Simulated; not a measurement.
## VN2 (I4/mcm), one atom moved along a line

Computed with DFT PBE, scalar-relativistic, plane waves, PAW. The runs took a 420 eV cutoff, a Γ-centred 16×16×16 mesh and Gaussian smearing (0.15 eV). No spin polarisation. Energies are free energies at this smearing, counted from the undisturbed cell; pressure is positive in compression.

The starting cell (relaxed at this level; with this scan's settings it stands at 0.1 GPa):

```
V N
1.0
    -2.15335    2.15335    2.48424
     2.15335   -2.15335    2.48424
     2.15335    2.15335   -2.48424
V N
2 4
Direct
  0.25000 0.25000 0.00000
  0.75000 0.75000 0.00000
  0.11357 0.61357 0.72715
  0.61357 0.88643 0.50000
  0.88643 0.38643 0.27285
  0.38643 0.11357 0.50000
```

Atom 3 (N) is moved by x along the Cartesian unit vector (-0.707, -0.707, 0.000); the cell and all other atoms stay fixed. The cell is metallic on the mesh throughout.

| x (Å) | ΔE (meV/cell) |
| --- | --- |
| -0.1000 | 141.8 |
| -0.0600 | 53.7 |
| 0.0000 | 0.0 |
| 0.0400 | 27.6 |
| 0.0800 | 117.7 |

Question: Predict the pressure (GPa) at each point.

Answer:
```csv
x (Å),pressure (GPa)
-0.1000,-1.2
-0.0600,-1.0
0.0000,0.1
0.0400,1.4
0.0800,3.5
```

Cost: 5 runs of about 5 core-minutes in all, on Intel Xeon Platinum 8488C (Sapphire Rapids) (shared hosts).